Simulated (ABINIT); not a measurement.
# SiC (Moissanite 3C) (F-43m) in ABINIT: settings compared

Aim: see how the results for SiC (Moissanite 3C) move with the level of theory and the settings. Levels: PBE, PBEsol, LDA. Tasks: single point, relaxation of cell and atoms.

Program: ABINIT 10.8.3 (patched build). These are calculated values, not measurements. Logs are shortened: lines on timing, memory, paths and dates and some standing lists are left out, and cuts for length are marked. The log counts tension as positive stress, the text compression.

**Measured values to compare with.**

From “Insight into the structural, elastic and electronic properties of a new orthorhombic 6O-SiC polytype”, 2020, pmc:7200658, for a bulk crystal of SiC: band gap 2.4 eV (indirect).

How close the calculation comes is told below.

## Step 1: Starting point

The structure is cubic, space group F-43m (No. 216). Conventional cell: a = 4.358 Å, b = 4.358 Å, c = 4.358 Å, α = 90.00°, β = 90.00°, γ = 90.00°. Around Si (site symmetry -43m) lie 4 C at 1.89 Å. C (site symmetry -43m) has 4 Si at 1.89 Å as nearest neighbours.

## Step 2: Single point, PBE

Contents of run.abi:

```
# Pseudopotentials
pp_dirpath "./"
pseudos "Si_ONCV_PBE-1.2.upf, C_ONCV_PBE-1.2.upf"

# Structure
acell 3.0815713524 3.0815713524 3.0815713524 Angstrom
rprim
     0.0000000000     0.7071067812     0.7071067812
     0.7071067812     0.0000000000     0.7071067812
     0.7071067812     0.7071067812     0.0000000000
ntypat 2
znucl 14 6
natom 2
typat 1 2
xred
     0.0000000000     0.0000000000     0.0000000000
     0.7500000000     0.7500000000     0.7500000000

# Plane-wave basis
ecut 1115.666836 eV

# k points
kptopt 1
ngkpt 8 8 8
nshiftk 1
shiftk 0.0 0.0 0.0

# Exchange and correlation
ixc 11

# Bands and occupations
nband 8
occopt 3
tsmear 0.00183747

# SCF cycle
nstep 100
tolvrs 1.0e-10

# Output
iomode 3
prtwf 0
prtden 0
prteig 0
prtebands 0
```

Potentials or basis: SG15 NC PBE v1.2.

Command:

```sh
> abinit run.abi > log 2>&1
```

run.abo:

```text
.Version 10.8.3 of ABINIT
 Symmetries : space group F-4 3 m (#216); Bravais cF (face-center cubic)
================================================================================
 Values of the parameters that define the memory need of the present run
     intxc =       0    ionmov =       0      iscf =       7    lmnmax =       4
     lnmax =       4     mgfft =      36  mpssoang =       2    mqgrid =    3001
     natom =       2  nloc_mem =       1    nspden =       1   nspinor =       1
    nsppol =       1      nsym =      24    n1xccc =       0    ntypat =       2
    occopt =       3   xclevel =       2
       mpw =        1768          nfft =       46656          nkpt =          29
================================================================================
================================================================================

--------------------------------------------------------------------------------
------------- Echo of variables that govern the present computation ------------
--------------------------------------------------------------------------------
 -outvars: echo values of preprocessed input variables --------
            acell      5.8233258935E+00  5.8233258935E+00  5.8233258935E+00 Bohr
              amu      2.80855000E+01  1.20110000E+01
             ecut      4.10000000E+01 Hartree
              ixc          11
         kptrlatt        8    0    0      0    8    0      0    0    8
          kptrlen      4.65866071E+01
            natom           2
            nband           8
            ngfft          36      36      36
             nkpt          29
            nstep         100
             nsym          24
           ntypat           2
           occopt           3
           prtden           0
        prtebands           0
           prteig           0
            prtwf           0
            rprim      0.0000000000E+00  7.0710678120E-01  7.0710678120E-01
                       7.0710678120E-01  0.0000000000E+00  7.0710678120E-01
                       7.0710678120E-01  7.0710678120E-01  0.0000000000E+00
          spgroup         216
           tolvrs      1.00000000E-10
           tsmear      1.83747000E-03 Hartree
            typat      1  2
           xangst      0.0000000000E+00  0.0000000000E+00  0.0000000000E+00
                       3.2685000001E+00  3.2685000001E+00  3.2685000001E+00
            xcart      0.0000000000E+00  0.0000000000E+00  0.0000000000E+00
                       6.1765698426E+00  6.1765698426E+00  6.1765698426E+00
             xred      0.0000000000E+00  0.0000000000E+00  0.0000000000E+00
                       7.5000000000E-01  7.5000000000E-01  7.5000000000E-01
            znucl       14.00000    6.00000

================================================================================

 chkinp: Checking input parameters for consistency.

================================================================================
== DATASET  1 ==================================================================

--- !DatasetInfo
iteration_state: {dtset: 1, }
dimensions: {natom: 2, nkpt: 29, mband: 8, nsppol: 1, nspinor: 1, nspden: 1, mpw: 1768, }
cutoff_energies: {ecut:  41.0, pawecutdg:  -1.0, }
electrons: {nelect:   8.00000000E+00, charge:   0.00000000E+00, occopt:   3.00000000E+00, tsmear:   1.83747000E-03, }
meta: {optdriver: 0, ionmov: 0, optcell: 0, iscf: 7, paral_kgb: 0, }
...

 Exchange-correlation functional for the present dataset will be:
  GGA: Perdew-Burke-Ernzerhof functional - ixc=11
  J.P.Perdew, K.Burke, M.Ernzerhof, PRL 77, 3865 (1996)

 Real(R)+Recip(G) space primitive vectors, cartesian coordinates (Bohr,Bohr^-1):
 R(1)=  0.0000000  4.1177132  4.1177132  G(1)= -0.1214266  0.1214266  0.1214266
 R(2)=  4.1177132  0.0000000  4.1177132  G(2)=  0.1214266 -0.1214266  0.1214266
 R(3)=  4.1177132  4.1177132  0.0000000  G(3)=  0.1214266  0.1214266 -0.1214266
 Unit cell volume ucvol=  1.3963629E+02 bohr^3
 Angles (23,13,12)=  6.00000000E+01  6.00000000E+01  6.00000000E+01 degrees

 getcut: wavevector=  0.0000  0.0000  0.0000  ngfft=  36  36  36
         ecut(hartree)=     41.000   => boxcut(ratio)=   2.14474

--- Pseudopotential description ------------------------------------------------
- pspini: atom type   1  psp file is ./Si_ONCV_PBE-1.2.upf
12 -101130 1 -1 602                           pspcod,pspxc,lmax,lloc,mmax
     nproj     2     2

- pspini: atom type   2  psp file is ./C_ONCV_PBE-1.2.upf
12 -101130 1 -1 602                           pspcod,pspxc,lmax,lloc,mmax
     nproj     2     2

  -1.74889687E+01                                ecore*ucvol(ha*bohr**3)
--------------------------------------------------------------------------------

================================================================================

--- !BeginCycle
iteration_state: {dtset: 1, }
solver: {iscf: 7, nstep: 100, nline: 4, wfoptalg: 0, }
tolerances: {tolvrs: 1.00E-10, }
...

     iter   Etot(hartree)      deltaE(h)  residm     vres2
 ETOT  1  -9.5595330211266    -9.560E+00 1.037E-01 4.901E+02
 ETOT  2  -9.6214476752404    -6.191E-02 6.314E-02 1.940E+02
 ETOT  3  -9.6579115773182    -3.646E-02 7.067E-03 2.539E-01
 ETOT  4  -9.6579547532810    -4.318E-05 5.029E-03 6.661E-03
 ETOT  5  -9.6579550500468    -2.968E-07 7.461E-04 3.267E-04
 ETOT  6  -9.6579550765477    -2.650E-08 5.245E-04 1.485E-06
 ETOT  7  -9.6579550765960    -4.830E-11 5.352E-05 6.246E-08
 ETOT  8  -9.6579550766020    -6.008E-12 4.547E-05 1.687E-09
 ETOT  9  -9.6579550766023    -2.540E-13 4.392E-06 2.021E-11

 At SCF step    9       vres2   =  2.02E-11 < tolvrs=  1.00E-10 =>converged.

 Cartesian components of stress tensor (hartree/bohr^3)
  sigma(1 1)= -1.18908936E-04  sigma(3 2)=  0.00000000E+00
  sigma(2 2)= -1.18908936E-04  sigma(3 1)=  0.00000000E+00
  sigma(3 3)= -1.18908936E-04  sigma(2 1)=  0.00000000E+00

--- !ResultsGS
iteration_state: {dtset: 1, }
comment   : Summary of ground state results
lattice_vectors:
- [  0.0000000,   4.1177132,   4.1177132, ]
- [  4.1177132,   0.0000000,   4.1177132, ]
- [  4.1177132,   4.1177132,   0.0000000, ]
lattice_lengths: [   5.82333,    5.82333,    5.82333, ]
lattice_angles: [ 60.000,  60.000,  60.000, ] # degrees, (23, 13, 12)
lattice_volume:   1.3963629E+02
convergence: {deltae: -2.540E-13, res2:  2.021E-11, residm:  4.392E-06, diffor: null, }
etotal    :  -9.65795508E+00
entropy   :   0.00000000E+00
fermie    :   3.88659648E-01
cartesian_stress_tensor: # hartree/bohr^3
- [ -1.18908936E-04,   0.00000000E+00,   0.00000000E+00, ]
- [  0.00000000E+00,  -1.18908936E-04,   0.00000000E+00, ]
- [  0.00000000E+00,   0.00000000E+00,  -1.18908936E-04, ]
pressure_GPa:   3.4984E+00
xred      :
- [  0.0000E+00,   0.0000E+00,   0.0000E+00, Si]
- [  7.5000E-01,   7.5000E-01,   7.5000E-01,  C]
cartesian_forces: # hartree/bohr
- [ -0.00000000E+00,  -0.00000000E+00,  -0.00000000E+00, ]
- [ -0.00000000E+00,  -0.00000000E+00,  -0.00000000E+00, ]
force_length_stats: {min:   0.00000000E+00, max:   0.00000000E+00, mean:   0.00000000E+00, }
...

 Integrated electronic density in atomic spheres:
 ------------------------------------------------
 Atom  Sphere_radius  Integrated_density
    1        2.00000          1.92280921
    2        2.00000          4.22070286
================================================================================

 ----iterations are completed or convergence reached----

 Mean square residual over all n,k,spin=   36.728E-09; max=  43.923E-07
 reduced coordinates (array xred) for    2 atoms
       0.000000000000      0.000000000000      0.000000000000
       0.750000000000      0.750000000000      0.750000000000
 rms dE/dt=  0.0000E+00; max dE/dt=  0.0000E+00; dE/dt below (all hartree)
    1       0.000000000000      0.000000000000      0.000000000000
    2       0.000000000000      0.000000000000      0.000000000000

 cartesian coordinates (angstrom) at end:
    1      0.00000000000000     0.00000000000000     0.00000000000000
    2      3.26850000005054     3.26850000005054     3.26850000005054

 cartesian forces (hartree/bohr) at end:
    1     -0.00000000000000    -0.00000000000000    -0.00000000000000
    2     -0.00000000000000    -0.00000000000000    -0.00000000000000
 frms,max,avg= 0.0000000E+00 0.0000000E+00   0.000E+00  0.000E+00  0.000E+00 h/b

 cartesian forces (eV/Angstrom) at end:
    1     -0.00000000000000    -0.00000000000000    -0.00000000000000
    2     -0.00000000000000    -0.00000000000000    -0.00000000000000
 frms,max,avg= 0.0000000E+00 0.0000000E+00   0.000E+00  0.000E+00  0.000E+00 e/A
 length scales=  5.823325893479  5.823325893479  5.823325893479 bohr
              =  3.081571352400  3.081571352400  3.081571352400 angstroms
 Fermi (or HOMO) energy (hartree) =   0.38866   Average Vxc (hartree)=  -0.40150
 Eigenvalues (hartree) for nkpt=  29  k points:
 kpt#   1, nband=  8, wtk=  0.00195, kpt=  0.0000  0.0000  0.0000 (reduced coord)
  -0.20148    0.36299    0.36299    0.36299    0.59282    0.63380    0.63380    0.63380
      occupation numbers for kpt#   1
   2.00000    2.00000    2.00000    2.00000    0.00000    0.00000    0.00000    0.00000
 prteigrs : prtvol=0 or 1, do not print more k-points.

--- !EnergyTerms
iteration_state     : {dtset: 1, }
comment             : Components of total free energy in Hartree
kinetic             :  5.89016693127428E+00
hartree             :  1.17091955286598E+00
xc                  : -3.04641885977103E+00
Ewald energy        : -1.04656108773520E+01
psp_core            : -1.25246590732352E-01
local_psp           : -4.09268824359556E+00
non_local_psp       :  1.01092301143585E+00
internal            : -9.65795507587489E+00
'-kT*entropy'       : -7.27381556050984E-10
total_energy        : -9.65795507660227E+00
total_energy_eV     : -2.62806345935757E+02
band_energy         :  1.18107359997106E+00
...

 Cartesian components of stress tensor (hartree/bohr^3)
  sigma(1 1)= -1.18908936E-04  sigma(3 2)=  0.00000000E+00
  sigma(2 2)= -1.18908936E-04  sigma(3 1)=  0.00000000E+00
  sigma(3 3)= -1.18908936E-04  sigma(2 1)=  0.00000000E+00

-Cartesian components of stress tensor (GPa)         [Pressure=  3.4984E+00 GPa]
- sigma(1 1)= -3.49842167E+00  sigma(3 2)=  0.00000000E+00
- sigma(2 2)= -3.49842167E+00  sigma(3 1)=  0.00000000E+00
- sigma(3 3)= -3.49842167E+00  sigma(2 1)=  0.00000000E+00

== END DATASET(S) ==============================================================
================================================================================

 -outvars: echo values of variables after computation  --------
            acell      5.8233258935E+00  5.8233258935E+00  5.8233258935E+00 Bohr
           etotal     -9.6579550766E+00
            fcart     -0.0000000000E+00 -0.0000000000E+00 -0.0000000000E+00
                      -0.0000000000E+00 -0.0000000000E+00 -0.0000000000E+00
            rprim      0.0000000000E+00  7.0710678120E-01  7.0710678120E-01
                       7.0710678120E-01  0.0000000000E+00  7.0710678120E-01
                       7.0710678120E-01  7.0710678120E-01  0.0000000000E+00
           strten     -1.1890893574E-04 -1.1890893574E-04 -1.1890893574E-04
                       0.0000000000E+00  0.0000000000E+00  0.0000000000E+00
           xangst      0.0000000000E+00  0.0000000000E+00  0.0000000000E+00
                       3.2685000001E+00  3.2685000001E+00  3.2685000001E+00
             xred      0.0000000000E+00  0.0000000000E+00  0.0000000000E+00
                       7.5000000000E-01  7.5000000000E-01  7.5000000000E-01
 Calculation completed.
```

It took 11 s on 1 thread of Arm Neoverse V1, shared host; peak memory 0.06 GiB.

Results:

- Free energy: -262.8063 eV
- Pressure: 3.5 GPa
- Band gap on the k mesh: 1.38 eV, indirect (least direct gap 4.53 eV)
- Valence electrons inside the program's atomic spheres: Si 1.92; C 4.22

Levels at points of the mesh, in eV from the valence-band top:
| k point | band 2 | band 3 | band 4 | band 5 | band 6 | band 7 |
| --- | --- | --- | --- | --- | --- | --- |
| (0.00, 0.00, 0.00) | 0.00 | 0.00 | 0.00 | 6.25 | 7.37 | 7.37 |
| (0.50, 0.00, 0.00) | -8.50 | -1.03 | -1.03 | 5.46 | 7.27 | 7.27 |
| (0.50, 0.50, 0.00) | -7.76 | -3.15 | -3.15 | 1.38 | 4.34 | 14.03 |

## Step 3: Relaxation of cell and atoms, PBEsol

Contents of run.abi:

```
# Pseudopotentials
pp_dirpath "./"
pseudos "Si.GGA_PBE-JTH.xml, C.GGA_PBE-JTH.xml"

# Structure
acell 5.8233258895 5.8233258895 5.8233258895
rprim
     0.0000000000     0.7071067812     0.7071067812
     0.7071067812     0.0000000000     0.7071067812
     0.7071067812     0.7071067812     0.0000000000
ntypat 2
znucl 14 6
natom 2
typat 1 2
chkprim 0
chksymtnons 0
tolsym 1.0e-6
xred
            0.0            0.0            0.0
            3/4            3/4            3/4

# Plane-wave basis
ecut 19.0
pawecutdg 38.0
ecutsm 0.5

# k points
kptopt 1
ngkpt 8 8 8
nshiftk 1
shiftk 0.0 0.0 0.0

# Exchange and correlation
ixc -116133

# Bands and occupations
nband 8
occopt 3
tsmear 0.00183747

# SCF cycle
nstep 80
tolvrs 1.0e-10

# Output
iomode 3
prteig 0
prtebands 0
prtwf 0
prtden 0

# Relaxation
ionmov 2
optcell 2
ntime 50
tolmxf 2.0e-5
dilatmx 1.08
```

Potentials or basis: JTH PAW PBE v2.0.

Command:

```sh
> abinit run.abi > log 2>&1
```

Run time: 27 s. Hardware: 1 thread of Arm Neoverse V1, shared host; peak memory 0.08 GiB.

It converged, with:

```yaml
Free_energy: -264.7329 eV
Relaxed_volume: 10.32 Å³/atom
Relaxed_cell: a = 3.079 Å, b = 3.079 Å, c = 3.079 Å, α = 60.00°, β = 60.00°, γ = 60.00°
Space_group_after_relaxing_to_0.05_Å: F-43m (No. 216)
Energy_gained_by_relaxing: 0.0 meV/atom
Ionic_steps: 3
Pressure_after_relaxing: 0.0 GPa
Band_gap_on_the_k_mesh: 1.24 eV, indirect (least direct gap 4.48 eV)
```

Final structure:
```cif
data_structure
_symmetry_space_group_name_H-M 'P 1'
_symmetry_Int_Tables_number 1
_cell_length_a 3.0789
_cell_length_b 3.0789
_cell_length_c 3.0789
_cell_angle_alpha 60.000
_cell_angle_beta 60.000
_cell_angle_gamma 60.000
_cell_volume 20.64
loop_
_atom_site_label
_atom_site_type_symbol
_atom_site_fract_x
_atom_site_fract_y
_atom_site_fract_z
_atom_site_occupancy
Si1 Si 0.00000 0.00000 0.00000 1
C1 C 0.75000 0.75000 0.75000 1
```

Caveat: the PAW data sets were made with another functional, which shifts forces and pressure a little. PBEsol gaps usually lie below the measured ones, often by a third to a half.

## Step 4: Single point, LDA

Contents of run.abi:

```
pp_dirpath "./"
pseudos "Si.upf, C.upf"

acell 3*1.0 Angstrom
rprim
     0.0000000000     2.1790000000     2.1790000000
     2.1790000000     0.0000000000     2.1790000000
     2.1790000000     2.1790000000     0.0000000000
ntypat 2
znucl 14 6
natom 2
typat 1 2
xred
     0.0000000000     0.0000000000     0.0000000000
     0.7500000000     0.7500000000     0.7500000000

ecut 37.0

kptopt 1
ngkpt 8 8 8
nshiftk 1
shiftk 0.0 0.0 0.0

ixc 7

nband 8
occopt 3
tsmear 0.05 eV

nstep 100
tolvrs 1.0e-10

iomode 3
prtwf 0
prtden 0
prteig 0
prtebands 0
enunit 2
```

Potentials or basis: PseudoDojo NC SR LDA v0.4.1 standard.

Command:

```sh
> abinit run.abi > log 2>&1
```

It took 5.4 s on 1 thread of AMD EPYC 9R45 (Zen 5), shared host; peak memory 0.06 GiB.

It converged, with:

* Free energy: -280.7229 eV
* Pressure: -5.2 GPa
* Band gap on the k mesh: 1.33 eV, indirect (least direct gap 4.53 eV)
* Valence electrons inside the program's atomic spheres: Si 1.95; C 4.21

Levels at points of the mesh, in eV from the valence-band top:
```
           k point  band 1  band 2  band 3  band 4  band 5  band 6  band 7  band 8
(0.00, 0.00, 0.00)  -15.33    0.00    0.00    0.00    6.29    7.20    7.20    7.20
(0.50, 0.00, 0.00)  -11.71   -8.56   -1.06   -1.06    5.39    7.15    7.15    9.93
(0.50, 0.50, 0.00)  -10.22   -7.83   -3.20   -3.20    1.33    4.20   13.82   13.82
```

(Continued in part 2 of 2.)
